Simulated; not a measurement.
**Two runs on AgRhO2**

The cell is the one relaxed in the Materials Project (mp-1018033), not relaxed further here; entries there can be hypothetical.

First run: DFT, PBEsol, all-electron LAPW, scalar-relativistic.

Command: `dft run input.yaml --threads 1 --pin off --max-ram 4096MiB --backend cpu --events-out ev --progress --plain --runs-dir out` The run took 2.7 min on 1 thread of Arm Neoverse V2, with other jobs on the host, peak memory 1.1 GiB.

```yaml
crystal:
  lattice:
    - [1.5592178274, 0.9002148324, 6.33312221]
    - [-1.5592178274, 0.9002148324, 6.33312221]
    - [0.0, -1.8004296647, 6.33312221]
  atoms:
    - { symbol: Ag, position: [0.0, 0.0, 0.0] }
    - { symbol: Rh, position: [0.5, 0.5, 0.5] }
    - { symbol: O, position: [0.886975, 0.886975, 0.886975] }
    - { symbol: O, position: [0.113025, 0.113025, 0.113025] }
kpoints:
  mp_grid: { grid: [9, 9, 9] }
  band_path:
    path:
      - [0.0, 0.0, 0.0]
      - [0.5, 0.5, 0.5]
      - [0.8198634035, 0.1801365965, 0.5]
      - [0.5, -0.1801365965, 0.1801365965]
      - [0.5, 0.0, 0.0]
      - [0.0, 0.0, 0.0]
      - [0.3400682982, -0.3400682982, 0.0]
      - [0.6599317018, 0.0, 0.3400682982]
      - [0.5, 0.0, 0.5]
    npoints: 14
scf:
  occupations: { method: fermi_dirac, width: 0.01 }
hamiltonian:
  xc: pbesol
  pseudopotentials: { kind: all_electron, lapw: { basis_error: 0.0005 } }
output:
  forces: true
  stress: true
  eigenvalues: true
  populations: true
  dos: { projected: true, de: 0.2, e_range: [-14, 8] }
```

Result: converged; pressure -10.16 GPa; largest force 0.353 eV/Å; gap on the k mesh 0.39 eV (the mesh can miss the band edges); 10 SCF iterations.

The input is then changed:

```diff
@@ -10,5 +10,5 @@
     - { symbol: O, position: [0.113025, 0.113025, 0.113025] }
 kpoints:
-  mp_grid: { grid: [9, 9, 9] }
+  mp_grid: { grid: [14, 14, 14] }
   band_path:
     path:
@@ -33,4 +33,3 @@
   eigenvalues: true
   populations: true
-  dos: { projected: true, de: 0.2, e_range: [-14, 8] }
```

Problem. Predict the outcome of the changed run.

Solution. It converged; energy at zero smearing 0.0 meV/atom from the first run; pressure -10.16 GPa; largest force 0.353 eV/Å; gap on the k mesh 0.38 eV; 10 SCF iterations.
